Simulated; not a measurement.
## Formation energy of EuAl2Si2

Computed with an electronic-structure code (plane waves, PAW, 420 eV cutoff): PBE, scalar-relativistic, collinear spin, Γ-centred 8×8×4 mesh, 0.05 eV Gaussian smearing. The datasets are the program's generated set soft_2.

The chain of runs began from a measured cell (COD), expanded in volume.

The structure is trigonal, space group P-3m1 (No. 164). Conventional cell: a = 4.195 Å, b = 4.195 Å, c = 7.010 Å, α = 90.00°, β = 90.00°, γ = 120.00°. Eu (site symmetry -3m) is surrounded by 6 Si at 3.05 Å. Al (site symmetry 3m) is surrounded by 4 Si at 2.52 to 2.58 Å. Si (site symmetry 3m) is surrounded by 4 Al at 2.52 to 2.58 Å. (Shells end 15 % past the nearest neighbour.)

The elements were computed in their standard states with the same datasets, cutoff and functional. The compound's run is ferromagnetic, with site spin moments Eu 6.67 μB. Absolute energies hang on the potentials; compare differences alone.

Energy of the relaxed cell (5 atoms, smearing extrapolated to zero): -11114.942 eV. Elements, in eV/atom: Eu -8766.469, Al -537.499, Si -635.810.

Task: What is the formation energy?

Result: [-11114.942 − (1 × -8766.469 + 2 × -537.499 + 2 × -635.810)] / 5 = -0.37 eV/atom, or -36 kJ per mole of atoms.

The value is for 0 K, without zero-point energy. A negative value shows stability against the elements alone, not against other compounds or structures.

Without a U the 4f levels of Eu lie too near the Fermi level, so their share of the states there, and what hangs on it, is overstated. For elements this heavy, spin–orbit coupling would shift levels and gaps; it isn't included here. The run wasn't fully tested for a lower electronic state. Site moments are of spin, integrated over atomic spheres.

Time and hardware: the run behind this (5 atoms in its input, 3 SCF iterations) took 25 s of wall time on 4 threads of Arm Neoverse V2, with a peak memory of 0.79 GiB. The command was `dft run input.yaml --threads 4 --pin off --max-ram 7168MiB --backend cpu --events-out ev --progress --plain --runs-dir out`. The host was shared with other jobs. The program was a development build.
